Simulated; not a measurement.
## CsH (Fm-3m) under several functionals

Plane-wave DFT with scalar-relativistic PAW potentials. The same structure was relaxed (cell and atoms, symmetry kept) in separate runs at each level. No spin polarisation.

```tsv
level	cutoff (eV)	k mesh	V (Å³/atom)	a (Å)	gap (eV)	B0 (GPa)
LDA	420	8×8×8	28.404	6.102	1.75	12
PBEsol	420	8×8×8	30.522	6.250	2.06	–
r2SCAN	500	6×6×6	32.401	6.376	2.68	10
```

Problem. Where does PBE (420 eV, k mesh 8×8×8) fall?

Solution. V (Å³/atom) 33.278, a (Å) 6.433, gap (eV) 2.36. Its volume is the largest of the set. The usual order of volumes, LDA < PBEsol < PBE, holds here (28.404, 30.522, 33.278 Å³/atom). As a rule LDA overbinds; PBEsol, built on the gradient expansion of slowly varying densities, lies between LDA and PBE; PBE's stronger gradient term for exchange weakens bonds. r2SCAN lies 2.6 % under PBE in volume. B0 goes from 12.0 to 9.7 GPa as the volume grows by 14.1 %; on one curve with B' = 3.7 the volume alone, B ∝ V^(−B'), would give 7.3 GPa, and the rest of the difference is the functional's own stiffness. Each gap belongs to its own cell, so it mixes the functional's effect with that of the volume; gaps are the least found on the k mesh or on a band path.

Spin-orbit coupling is left out, which matters for the bands of heavy elements.

Timing: 12 of the runs behind this (inputs of 2 atoms) needed 1.1 to 10 s of wall time each (median 2.8 s), on 1 to 4 threads of Arm Neoverse V1 (where recorded). For example: LDA single point (4 runs), 1.1 to 1.7 s each on one thread; PBEsol cell relaxation, 10 s on one thread. This isn't a like-for-like benchmark. Some hosts were shared, and the program was a development build.
